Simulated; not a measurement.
# Does relaxation matter for the field gradients of TlCl with sulfur replacing Cl?

Start: a supercell of TlCl (space group Cmcm) built from a Materials Project structure (computed, not necessarily an observed phase), with all atoms left at the host's positions.

```cif
data_Tl12SCl11
_symmetry_space_group_name_H-M 'Amm2'
_symmetry_Int_Tables_number 38
_cell_length_a 9.4341
_cell_length_b 12.8141
_cell_length_c 12.2220
_cell_angle_alpha 90.000
_cell_angle_beta 90.000
_cell_angle_gamma 90.000
loop_
_atom_site_label
_atom_site_type_symbol
_atom_site_symmetry_multiplicity
_atom_site_Wyckoff_symbol
_atom_site_fract_x
_atom_site_fract_y
_atom_site_fract_z
Tl1 Tl 4 c 0.2500 0.5000 0.2202
Tl3 Tl 8 f 0.2500 0.6667 0.7202
Tl7 Tl 2 b 0.5000 0.5000 0.4465
Tl8 Tl 2 a 0.0000 0.5000 0.4465
Tl9 Tl 4 e 0.5000 0.6667 0.9465
Tl10 Tl 4 d 0.0000 0.6667 0.9465
S S 2 b 0.5000 0.5000 0.6898
Cl14 Cl 2 a 0.0000 0.5000 0.6898
Cl15 Cl 4 e 0.5000 0.6667 0.1898
Cl16 Cl 4 d 0.0000 0.6667 0.1898
Cl19 Cl 4 c 0.2500 0.5000 0.9768
Cl21 Cl 8 f 0.2500 0.6667 0.4768
```

One atom of each set is listed; the run and its k-mesh use a cell of 24 atoms with edges of 8.85, 12.22, 9.43 Å.

Method: Kohn–Sham DFT, PBE, plane waves and PAW, scalar-relativistic, 420 eV cutoff, Γ-centred 3×3×2 k-points, Fermi–Dirac smearing 0.01 eV, cell charge -1.

The largest force at the start is 0.68 eV/Å. Relaxing the ions at fixed cell moves them by 0.213 Å at most (atom 7, Tl) and 0.103 Å rms.

```tsv
site	moved (Å)	first shell before	first shell after	V_zz before (10²¹ V/m²)	η before
Tl1	0.049	5 Cl at 2.97–3.20 Å	7 Cl at 3.04–3.71 Å; also 2 Tl at 3.63–3.75 Å	4.79	0.79
Tl3	0.198	4 Cl at 2.97–3.20 Å, 1 S at 3.20 Å	1 S at 3.00 Å, 4 Cl at 3.02–3.44 Å; also 2 Tl at 3.56–3.75 Å, 2 Cl at 3.72–3.84 Å	-13.55	0.43
Tl7	0.213	1 S at 2.97 Å, 4 Cl at 3.20 Å	1 S at 2.81 Å, 4 Cl at 3.23 Å	-29.7	0.13
Tl8	0.019	5 Cl at 2.97–3.20 Å	5 Cl at 2.99–3.17 Å	4.14	0.83
Tl9	0.015	5 Cl at 2.97–3.20 Å	6 Cl at 2.98–3.79 Å, 1 S at 3.74 Å; also 2 Tl at 3.56 Å	-6.33	0.49
S	0.054	5 Tl at 2.97–3.20 Å	5 Tl at 2.81–3.00 Å	-0.69	0.92
Cl14	0.030	5 Tl at 2.97–3.20 Å	5 Tl at 2.99–3.22 Å	-0.98	1.00
Cl15	0.016	5 Tl at 2.97–3.20 Å	5 Tl at 2.98–3.20 Å	-1.02	0.78
Cl19	0.051	5 Tl at 2.97–3.20 Å	7 Tl at 3.04–3.72 Å	0.65	0.48
Cl21	0.080	5 Tl at 2.97–3.20 Å	5 Tl at 3.02–3.23 Å	-0.78	0.84
```

Q: What are V_zz and η after the relaxation?

A: 

```json
{"site": "Tl1", "V_zz after": "-3.29", "η after": "0.65", "change of V_zz": "–"}
{"site": "Tl3", "V_zz after": "-16.40", "η after": "0.17", "change of V_zz": "-2.85"}
{"site": "Tl7", "V_zz after": "-34.4", "η after": "0.12", "change of V_zz": "-4.77"}
{"site": "Tl8", "V_zz after": "2.76", "η after": "0.60", "change of V_zz": "-1.38"}
{"site": "Tl9", "V_zz after": "-4.61", "η after": "0.77", "change of V_zz": "+1.72"}
{"site": "S", "V_zz after": "1.19", "η after": "0.28", "change of V_zz": "–"}
{"site": "Cl14", "V_zz after": "-2.19", "η after": "0.44", "change of V_zz": "-1.21"}
{"site": "Cl15", "V_zz after": "0.47", "η after": "0.37", "change of V_zz": "–"}
{"site": "Cl19", "V_zz after": "0.69", "η after": "0.10", "change of V_zz": "+0.04"}
{"site": "Cl21", "V_zz after": "-1.03", "η after": "0.84", "change of V_zz": "–"}
```

The largest change of V_zz along a kept axis is on Tl7, from -29.7 to -34.4. In per cent, |V_zz| changes by -33 to +21 on Tl, +7 to +124 on Cl (all sites that start above 0.5, bar those whose gradient vanishes or changes sign or whose main axis turns by over 40°). Where |V_zz| stays above 0.1 and the axes keep their order, η moves most on Tl9, from 0.49 to 0.77. On Cl14, Cl19 V_xx and V_yy change places (or their axes turn by over 50°), so the two values of η hide a larger change. On Tl1, Cl15, Cl21, S the largest principal value lies along another axis in the second run, so the two V_zz can't be compared directly. The table leaves out 2 of the 12 sites, with |V_zz| up to 5.02; their tensors move by 0.68 at most along any direction. The statements above cover all sites. The host's own positions weren't relaxed first, so part of the change far from the defect can be the host's relaxation.

The defect repeats with the cell of 24 atoms, so it feels its images: sites between two images don't show the values beside a lone defect, and zeros or small values of η there can come from the images' arrangement. Cl and Tl carry a gradient in the pure host already, so the values there aren't the defect's effect alone. A uniform background compensates the cell's charge. Spin–orbit coupling is left out, which by the program's warning shifts gradients at and beside heavy atoms such as Tl by some per cent, and by up to a factor of two.
Before: The neighbours have not yet relaxed around the defect (largest force 0.68 eV/Å), so a real crystal will differ.
After: The relaxation keeps the site symmetry mm2 of the start, so the impurity can move only along its axis; a start off the site could end lower.

Time and hardware: of two timed runs behind this (inputs of 24 atoms), the shorter took 57 s of wall time and the longer 3.7 min, on one thread of Intel Xeon 6975P-C (Granite Rapids). Launch command: `dft run input.yaml --threads 1 --pin off --max-ram 3072MiB --backend cpu --events-out ev --progress --plain --runs-dir out`. The machines were shared, so the times are rough. The program was a development build.
